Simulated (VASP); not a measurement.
SrHI:

```
I Sr H
1.0
     4.37100    0.00000    0.00000
     0.00000    4.37100    0.00000
     0.00000    0.00000    8.45000
I Sr H
2 2 2
Cartesian
  2.1855 0.0000 2.5350
  0.0000 2.1855 5.9150
  2.1855 0.0000 6.7600
  0.0000 2.1855 1.6900
  2.1855 2.1855 0.0000
  0.0000 0.0000 0.0000
```

| Item | Value |
| --- | --- |
| Program | VASP 6.6.1 |
| Task | relaxation of cell and atoms |
| Functional | LDA |
| Potentials or basis | VASP PAW LDA potentials, release 64 (I, Sr_sv, H) |
| Cutoff | 600 eV |
| k mesh | 6 × 6 × 4 |
| Occupations | gaussian, width 0.02 eV |
| Spin | no spin polarisation |

At the start: pressure -1.7 GPa; volume 26.91 Å³/atom.

Where does the relaxation end?

Over 11 steps the energy falls by 294.1 meV/atom and the volume is 23.49 Å³/atom (-12.7 %); space group P4/nmm (No. 129, to 0.05 Å).

Step by step:
```
step  energy change (eV)  largest force (eV/Å)  pressure (GPa)  volume (Å³)
   1              0.0000                1.6204           -1.71       161.44
   2             -1.0541                1.3664           -1.25       154.79
   3             -1.6397                0.6449            1.95       135.55
   4             -1.7279                0.2218           -0.38       142.36
   5             -1.7279                0.2159           -0.41       142.47
   6             -1.7448                0.1311           -0.16       141.41
   7             -1.7542                0.1768            0.24       139.92
   8             -1.7611                0.1086           -0.05       140.97
   9             -1.7631                0.0482           -0.28       141.90
  10             -1.7642                0.0159            0.15       140.44
  11             -1.7646                0.0060            0.00       140.94
```

Final structure:
```
I Sr H
1.0
     4.27133    0.00000    0.00000
     0.00000    4.27133    0.00000
     0.00000    0.00000    7.72535
I Sr H
2 2 2
Direct
  0.50000 0.00000 0.33976
  0.00000 0.50000 0.66024
  0.50000 0.00000 0.83823
  0.00000 0.50000 0.16177
  0.50000 0.50000 0.00000
  0.00000 0.00000 0.00000
```

Caveat: the volume moved by -13 % from the deposited cell, more than functionals usually miss.

Time and hardware: the LDA cell relaxation behind this (6 atoms in its input) took 14 min on 2 MPI ranks of Intel Xeon Platinum 8488C (Sapphire Rapids). Launch command: `mpirun -np 2 vasp_std > vasp.out`. The host was shared with other jobs, which can slow a run.
